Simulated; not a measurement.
Where the states of ScTe lie

```xyz
4
Lattice="4.1220 0.0000 0.0000 -2.0610 3.5698 0.0000 0.0000 0.0000 6.7350" Properties=species:S:1:pos:R:3 pbc="T T T"
Sc    0.0000    0.0000    0.0000
Sc    0.0000    0.0000    3.3675
Te    0.0000    2.3798    1.6838
Te    2.0610    1.1899    5.0513
```

Conventional cell: a = 4.122 Å, b = 4.122 Å, c = 6.735 Å, α = 90.00°, β = 90.00°, γ = 120.00°. Sc (atom 1) is surrounded by 6 Te at 2.92 Å. Te (atom 3) has 6 Sc at 2.92 Å as nearest neighbours.

The cell is COD entry 9008917, as deposited and not checked against the literature; nothing was relaxed. It is an old determination, and later ones may differ.

No spin–orbit coupling, which matters for the heavy atoms here.

Theory: DFT, PBE, all-electron LAPW, scalar-relativistic.

Sampling and basis: a Γ-centred 10×10×6 k mesh, Fermi–Dirac smearing of 0.03 eV, basis error target 0.5 meV/atom, no spin polarisation.

States per eV and cell, averaged over 0.4 eV, from -5.8 to 1.2 eV, with energies (bin centres) from the Fermi level; empty bins are left out. The partial columns, the largest 3 alone, are projections on Löwdin-orthogonalised atomic shells (those that the program's projection atoms carry: the occupied ones and, for some elements, an empty d or f shell; other empty shells have no column), summed over atoms of an element. Weights on diffuse s and p shells depend on that basis and aren't pure angular character.

| E (eV) | total | Sc 3d | Te 5p | Sc 4s |
| --- | --- | --- | --- | --- |
| -5.7 | 3.67 | 0.39 | 2.67 | 0.49 |
| -5.3 | 2.78 | 0.32 | 2.09 | 0.26 |
| -4.9 | 1.77 | 0.23 | 1.33 | 0.13 |
| -4.5 | 2.25 | 0.26 | 1.80 | 0.10 |
| -4.1 | 3.44 | 0.53 | 2.71 | 0.11 |
| -3.7 | 7.56 | 1.72 | 5.61 | 0.08 |
| -3.3 | 4.68 | 1.10 | 3.47 | 0.02 |
| -2.9 | 1.84 | 0.44 | 1.35 | 0.01 |
| -2.5 | 0.79 | 0.18 | 0.59 | 0.00 |
| -2.1 | 0.29 | 0.05 | 0.24 | 0.00 |
| -1.7 | 0.04 | 0.00 | 0.03 | 0.00 |
| -1.3 | 0.10 | 0.09 | 0.00 | 0.00 |
| -0.9 | 1.21 | 1.06 | 0.05 | 0.01 |
| -0.5 | 1.89 | 1.66 | 0.09 | 0.02 |
| -0.1 | 2.56 | 2.23 | 0.08 | 0.05 |
| 0.3 | 4.02 | 3.50 | 0.12 | 0.11 |
| 0.7 | 5.84 | 5.09 | 0.29 | 0.11 |
| 1.1 | 7.21 | 6.41 | 0.29 | 0.18 |

Q: Which of the resolved shells contributes most within 0.3 eV of the Fermi level?

A: Sc 3d, with 87 % of all states there; Te 5p follows with 3 %.

Q: Where is the centre of the filled Sc 3d states between -14 eV and the top of the filled states?

A: -3.13 eV from the Fermi level.

Cost: the run behind this (4 atoms in its input) took 2.5 min on one thread (processor not recorded). The command was `dft run input.yaml --threads 1 --pin off --max-ram 3072MiB --backend cpu --events-out ev --progress --plain --runs-dir out`. The program was a development build.
